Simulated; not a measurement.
# TiSe2 under changes of volume

One of the cells (21.671 Å³/atom); the others are scaled copies at fixed shape and fractional positions:

```
Se Ti
1.0
     3.53600    0.00000    0.00000
    -1.76800    3.06227    0.00000
     0.00000    0.00000    6.00400
Se Ti
2 1
Direct
  0.66667 0.33333 0.74480
  0.33333 0.66667 0.25520
  0.00000 0.00000 0.00000
```

```yaml
Program: an electronic-structure code
Functional: PBEsol
Dispersion: D3(BJ)
Potentials_or_basis: built-in PAW
Cutoff: "420 eV (not typed: the program's choice for these potentials)"
k_mesh: 9 × 9 × 5
Occupations: fermi-dirac, width 0.05 eV
Spin: no spin polarisation
```

```csv
volume (Å³/atom),energy over the lowest point (meV/atom),pressure (GPa),largest force (eV/Å)
20.371,0.00,-0.1,0.578
20.804,2.97,-2.0,0.342
21.237,10.81,-3.7,0.123
21.671,23.05,-5.3,0.081
22.104,39.20,-6.6,0.271
22.538,58.87,-7.9,0.448
22.971,?,?,?
```

Question: What does the run at 22.971 Å³/atom give?

Answer: Energy over the lowest point 81.68 meV/atom; pressure -9.0 GPa; largest force 0.613 eV/Å.

Worked out: A Birch-Murnaghan fit of order 3 (a polynomial in V^(-2/3)) to the other rows has its minimum at 20.34 Å³/atom, just outside them, with B0 = V·E''(V) = 95 GPa and B' = 4.2 at fixed shape and positions, which overstates the stiffness. It gives 81.64 meV/atom at 22.971 Å³/atom, against the run's 81.68, and -dE/dV = -9.0 GPa, against -9.0.

Energies are extrapolated to zero smearing.

Caveats: the PAW data sets come from PBE, with cores solved anew for the run's functional, which leaves a small shift of forces and pressure.

Time and hardware: 7 timed runs behind this (PBEsol+D3(BJ) single point; inputs of 3 atoms) took 4.6 to 6.9 s of wall time each (median 4.8 s), on 2 threads of Intel Xeon at 2.5 GHz (Skylake/Cascade Lake). Launch command: `dft run input.yaml --threads 2 --pin off --max-ram 5120MiB --backend cpu --events-out ev --progress --plain --runs-dir out`. The hosts were shared with other jobs. The program was a development build.
